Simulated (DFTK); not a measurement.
Runs of DFTK 0.8.2 on MnAu. Symmetry: P4/mmm, No. 123, tetragonal system. The conventional cell has a = 3.189 Å, b = 3.189 Å, c = 3.310 Å, α = 90.00°, β = 90.00°, γ = 90.00°. Au (site symmetry 4/mmm) has 8 Mn at 2.80 Å and 4 Au at 3.19 Å as nearest neighbours. Around Mn (site symmetry 4/mmm) lie 8 Au at 2.80 Å and 4 Mn at 3.19 Å. The cell comes from a database or a generator and needn't be the stable form of this composition.

```csv
U,gap on the mesh (eV),pressure (GPa),moment (μB)
"Au d U = 4.5 eV, Mn d U = 4.5 eV",none,-0.1,4.72
"Au d U = 0 eV, Mn d U = 0 eV",none,(c),(a)
"Au d U = 1.5 eV, Mn d U = 1.5 eV",none,(b),4.53
"Au d U = 3 eV, Mn d U = 3 eV",none,-4.7,4.54
"Au d U = 6 eV, Mn d U = 6 eV",none,2.2,4.72
```

Alike in all rows: task single point; level LDA+U; potentials or basis dojo.nc.sr.lda.v0_4_1.standard.upf (LDA); spin collinear, ferromagnetic start; cell as given; k mesh 4 × 4 × 4; cutoff (eV) 1306; smearing fermi-dirac 0.05 eV; the mesh is coarse, so values aren't converged.

Question: Estimate the missing entries.

Answer: (a) 4.31; (b) -7.4; (c) -12.3.

Caveats: all runs use coarse meshes; the Hubbard orbitals reach further out than in other programs, which can move energies by up to some tens of meV an atom; the U is typed as a test and isn't derived for this compound.

A k mesh can miss the band edges, and the runs leave out spin-orbit coupling on Au.

A gap of «none» marks a metal or a gap under the smearing width.

Time and hardware: 5 timed runs behind this (LDA+U single point; inputs of 2 atoms) took 10 min of wall time each, on one thread of Intel Xeon Platinum 8488C (Sapphire Rapids). Launch command: `julia --threads=1 run.jl`. The hosts were shared with other jobs.
